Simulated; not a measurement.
Crystal: Mo2C.

```xyz
3
Lattice="3.0560 0.0000 0.0000 -1.5280 2.6466 0.0000 0.0000 0.0000 4.6390" Properties=species:S:1:pos:R:3 pbc="T T T"
Mo    1.5280    0.8822    3.4803
Mo    0.0000    1.7644    1.1587
C     0.0000    0.0000    2.3195
```

The cell comes from a database or a generator and needn't be the stable form of this composition.

Base run:

```yaml
Program: an electronic-structure code
Functional: r2SCAN
Potentials_or_basis: built-in PAW
Cutoff: "500 eV (not typed: the program's choice for these potentials)"
k_mesh: 10 × 10 × 6
Occupations: fermi-dirac, width 0.05 eV
Spin: no spin polarisation
Hubbard_terms: Mo d U = 6 eV
```

Its results: band gap on the k mesh none (metal or under the smearing width); pressure 1.6 GPa; largest force 0.031 eV/Å.

Problem. The run is repeated on the same cell with these changes: hubbard terms from Mo d U = 6 eV to Mo d U = 1 eV. What comes out?

Solution. Band gap on the k mesh none (metal or under the smearing width); pressure -0.3 GPa; largest force 0.060 eV/Å.

Caveats: U without spin polarisation on a metal has little footing; the PAW data sets come from PBE, with cores solved anew for the run's functional, which leaves a small shift of forces and pressure; the U is typed as a test and isn't derived for this compound; the density of states is complete only up to the lowest level of the last band computed.

Time and hardware: of two timed runs behind this (inputs of 3 atoms), the shorter took 11 s of wall time and the longer 13 s, on 2 threads of Arm Neoverse V1. Launch command: `dft run input.yaml --threads 2 --pin off --max-ram 5632MiB --backend cpu --events-out ev --progress --plain --runs-dir out`. The hosts were shared, and the program was a development build.
